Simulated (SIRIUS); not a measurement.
# AlAs under changes of volume

One of the cells (23.128 Å³/atom); the others are scaled copies at fixed shape and fractional positions:

```
CELL_PARAMETERS angstrom
0.00000 2.84914 2.84914
2.84914 0.00000 2.84914
2.84914 2.84914 0.00000
ATOMIC_POSITIONS crystal
As 0.75000 0.75000 0.75000
Al 0.00000 0.00000 0.00000
```

* Program: SIRIUS 7.12.0
* Functional: PBEsol
* Potentials or basis: PseudoDojo 0.4.1 PBEsol standard (scalar relativistic)
* Cutoff: 1152 eV
* Density cutoff: 4606 eV
* k mesh: 8 × 8 × 8
* Occupations: fermi-dirac, width 0.05 eV
* Spin: no spin polarisation

```csv
volume (Å³/atom),energy over the lowest point (meV/atom),pressure (GPa),gap on the mesh (eV)
21.314,?,?,?
21.768,11.43,3.8,1.25
22.221,3.11,2.1,1.29
23.128,0.00,-0.9,1.36
23.582,4.34,-2.2,1.39
24.035,12.09,-3.3,1.42
```

**Question.** What does the run at 21.314 Å³/atom give?

**Answer.** Energy over the lowest point 24.93 meV/atom; pressure 5.7 GPa; gap on the mesh 1.21 eV.

Worked out: A Birch-Murnaghan fit of order 3 (a polynomial in V^(-2/3)) to the other rows has its minimum at 22.84 Å³/atom with B0 = V·E''(V) = 72 GPa and B' = 4.2. It gives 24.96 meV/atom at 21.314 Å³/atom, against the run's 24.93, and -dE/dV = 5.8 GPa, against 5.7. A straight line through the other rows of the gap, of slope 1.71 eV per unit of ln V, extrapolates to 1.22 eV, against the run's 1.21.

Energies are extrapolated to zero smearing.

A mesh can miss the band edges. Spin-orbit coupling on As is left out.

Time and hardware: 6 timed runs behind this (PBEsol single point; inputs of 2 atoms) took 22 to 24 s of wall time each (median 23 s), on one thread of Intel Xeon 6975P-C (Granite Rapids). The hosts were shared with other jobs, which can slow a run.
